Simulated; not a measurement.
## How far is PAW off for LuB₂Os₃?

```yaml
crystal:
  lattice:
    - [5.45500, 0.00000, 0.00000]
    - [-2.72750, 4.72417, 0.00000]
    - [0.00000, 0.00000, 3.06400]
  atoms:
    - { symbol: Lu, position: [0.00000, 0.00000, 0.00000] }
    - { symbol: B, position: [0.33333, 0.66667, 0.00000] }
    - { symbol: B, position: [0.66667, 0.33333, 0.00000] }
    - { symbol: Os, position: [0.50000, 0.00000, 0.50000] }
    - { symbol: Os, position: [0.50000, 0.50000, 0.50000] }
    - { symbol: Os, position: [0.00000, 0.50000, 0.50000] }
```

Atoms are numbered in the order listed.

The geometry is COD entry 1510750, unchecked; take it as a test cell.

Spin polarisation is left out, and whether a magnetic state lies lower isn't shown here.

Spin–orbit coupling is left out, though it moves levels of the heavy atoms by tenths of an eV or more.

Methods: DFT, PBE, PAW with the program's default frozen-core files, scalar-relativistic; DFT, PBE, all-electron LAPW, scalar-relativistic.

For PAW: a Γ-centred 6×6×9 k mesh, Fermi–Dirac smearing of 0.08 eV, cutoff 420 eV, no spin polarisation. LAPW targets a basis error of 1 meV/atom. The runs share mesh, smearing and spin set-up. Plane-wave (PAW) pressures include the program's estimate of the Pulay term.

Stress and pressure are positive in compression.

Levels count from the Fermi level.

PAW results:

```tsv
quantity	PAW
pressure (GPa)	3.18
stress xx (GPa)	5.84
stress zz (GPa)	-2.13
highest filled level at Γ (eV)	-0.749
lowest empty level at Γ (eV)	0.352
highest filled level at A (eV)	-0.272
lowest empty level at A (eV)	0.040
```

What does full-potential LAPW give for the same quantities?


```
                      quantity    LAPW
                pressure (GPa)    3.14
               stress xx (GPa)    5.78
               stress zz (GPa)   -2.14
highest filled level at Γ (eV)  -0.750
  lowest empty level at Γ (eV)   0.355
highest filled level at A (eV)  -0.274
  lowest empty level at A (eV)   0.036
```

Run times: of two timed runs behind this (inputs of 6 atoms), the shorter took 37 s of wall time and the longer 3.8 min, on 2 threads of Arm Neoverse V1. Launch command: `dft run input.yaml --threads 2 --pin off --max-ram 6144MiB --backend cpu --events-out ev --progress --plain --runs-dir out`. The hosts were shared with other jobs. The program was a development build.
